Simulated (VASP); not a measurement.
Here is a VASP 6.6.1 calculation.

The input INCAR:

```
SYSTEM = LaSi3Ir
ALGO     = Normal         ! electronic algorithm
EDIFF    = 1E-6           ! SCF threshold, eV
EDIFFG   = -0.005         ! ionic threshold
ENCUT    = 600            ! plane-wave cutoff, eV
GGA      = PE             ! functional
IBRION   = 2              ! ionic algorithm
ISIF     = 3              ! what is computed and relaxed
ISMEAR   = -1             ! smearing method
IVDW     = 4              ! dispersion correction
LASPH    = .TRUE.         ! aspherical terms in the spheres
LCHARG   = .FALSE.        ! write CHGCAR
LREAL    = .FALSE.        ! projectors in reciprocal space
LWAVE    = .FALSE.        ! write WAVECAR
NELM     = 80             ! most SCF steps
NSW      = 60             ! ionic steps
PREC     = Accurate       ! precision mode
SIGMA    = 0.05           ! smearing width, eV
```

Contents of KPOINTS:

```
k-points
0
G
  7 7 7
  0 0 0
```

The input POSCAR:

```
LaSi3Ir
1.0
   -2.1390000000      2.1390000000      4.9150000000
    2.1390000000     -2.1390000000      4.9150000000
    2.1390000000      2.1390000000     -4.9150000000
Ir La Si
1 1 3
Direct
    0.6553000000      0.6553000000      0.0000000000
    0.0000000000      0.0000000000      0.0000000000
    0.4112000000      0.4112000000      0.0000000000
    0.2615000000      0.7615000000      0.5000000000
    0.7615000000      0.2615000000      0.5000000000
```

Potentials or basis: VASP PAW PBE potentials, release 64 (Ir, La, Si).

Command:

```console
$ cat potpaw_PBE.64/Ir/POTCAR potpaw_PBE.64/La/POTCAR potpaw_PBE.64/Si/POTCAR > POTCAR
$ mpirun -np 1 vasp_std > vasp.out
```

Question: What does it give for the dispersion energy per atom?

Answer: -0.398 eV.

Question: Estimate the relaxed volume.

Answer: 17.71 Å³/atom.

Forces in eV/Å, atoms in the order of the input:
```
Ir   0.000  0.000  0.004
La   0.000  0.000 -0.003
Si   0.000  0.000 -0.001
Si   0.000  0.000  0.000
Si   0.000  0.000  0.000
```

Caveat: pairwise dispersion overbinds metals, which lowers pressure and volume. The run has no spin-orbit coupling, so splittings on Ir, La are missing.

Cost: the VASP run behind this (5 atoms in its input) took 27 min of wall time on one MPI rank of AMD EPYC 7R43 (Zen 3). The host was shared with other jobs, which can slow a run.
